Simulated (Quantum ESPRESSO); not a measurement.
A calculation with Quantum ESPRESSO 7.5 of CaH2O2 (Portlandite) (ASE script, structure typed inline):

Contents of run.py:

```python
import numpy as np
from ase.calculators.espresso import Espresso, EspressoProfile
from ase import Atoms

atoms = Atoms(['Ca', 'O', 'O', 'H', 'H'],
              cell=[[3.589, 0.0, 0.0], [-1.7945, 3.1081651742, 0.0], [0.0, 0.0, 4.911]],
              scaled_positions=[[0.0, 0.0, 0.0], [0.6666666667, 0.3333333333, 0.2341], [0.3333333333, 0.6666666667, 0.7659], [0.6666666667, 0.3333333333, 0.4285], [0.3333333333, 0.6666666667, 0.5715]],
              pbc=True)

input_data = {
    'control': {'calculation': 'scf', 'prefix': 'pwscf', 'outdir': './tmp', 'tprnfor': True, 'tstress': True, 'disk_io': 'nowf'},
    'system': {'ecutwfc': 60.0, 'ecutrho': 480.0, 'nbnd': 19, 'occupations': 'smearing', 'smearing': 'fd', 'degauss': 0.00367493},
    'electrons': {'conv_thr': 1e-09, 'electron_maxstep': 120, 'mixing_beta': 0.5},
}
pseudopotentials = {'O': 'O.pbe-n-kjpaw_psl.0.1.UPF', 'H': 'H.pbe-rrkjus_psl.1.0.0.UPF', 'Ca': 'Ca_pbe_v1.uspp.F.UPF'}
profile = EspressoProfile(command='pw.x', pseudo_dir='pseudo')
dft = Espresso(profile=profile, input_data=input_data, pseudopotentials=pseudopotentials, kpts=(9, 9, 6), koffset=(0, 0, 0))
atoms.calc = dft

print(f'energy {atoms.get_potential_energy():.8f} eV')
print('forces (eV/A)')
print(np.round(atoms.get_forces(), 6))
print('stress (eV/A^3, Voigt)')
print(np.round(atoms.get_stress(), 8))
print(f'Fermi level {dft.get_fermi_level():.4f} eV')
```

Potentials or basis: SSSP 1.3 efficiency PBE.

Launch:

```bash
$ OMP_NUM_THREADS=1 python run.py
```

**Question.** Write the same calculation in another form: native input, structure typed inline.

**Answer.** As run:

Contents of pw.in:

```
&CONTROL
  calculation = 'scf'
  prefix = 'pwscf'
  outdir = './tmp'
  pseudo_dir = './pseudo'
  tprnfor = .true.
  tstress = .true.
  disk_io = 'nowf'
/
&SYSTEM
  ibrav = 0
  nat = 5
  ntyp = 3
  ecutwfc = 60
  ecutrho = 480
  nbnd = 19
  occupations = 'smearing'
  smearing = 'fd'
  degauss = 0.00367493
/
&ELECTRONS
  conv_thr = 1d-09
  electron_maxstep = 120
  mixing_beta = 0.5
/
ATOMIC_SPECIES
Ca    40.0780 Ca_pbe_v1.uspp.F.UPF
O     15.9990 O.pbe-n-kjpaw_psl.0.1.UPF
H      1.0080 H.pbe-rrkjus_psl.1.0.0.UPF
CELL_PARAMETERS angstrom
   3.5890000000    0.0000000000    0.0000000000
  -1.7945000000    3.1081651742    0.0000000000
   0.0000000000    0.0000000000    4.9110000000
ATOMIC_POSITIONS crystal
Ca     0.0000000000    0.0000000000    0.0000000000
O      0.6666666667    0.3333333333    0.2341000000
O      0.3333333333    0.6666666667    0.7659000000
H      0.6666666667    0.3333333333    0.4285000000
H      0.3333333333    0.6666666667    0.5715000000
K_POINTS automatic
9 9 6 0 0 0
```

Potentials or basis: SSSP 1.3 efficiency PBE.

Run with:

```console
$ OMP_NUM_THREADS=1 pw.x -in pw.in > pw.out
```

Both were run:

|  | ASE script, structure typed inline | native input, structure typed inline |
| --- | --- | --- |
| Pressure | 2.5 GPa | 2.5 GPa |
| Largest force | 0.840 eV/Å | 0.840 eV/Å |
| Band gap on the k mesh | 4.27 eV, direct | 4.27 eV, direct |

Keys that steer only the numerical path or the files written may differ.

Caveat: an odd mesh through Γ misses points on the zone boundary, where band edges often lie.

Cost: of two timed runs behind this (PBE single point; inputs of 5 atoms), the shorter needed 62 s of wall time and the longer 63 s, on one thread of Arm Neoverse V1. The hosts were shared, so the times are rough.
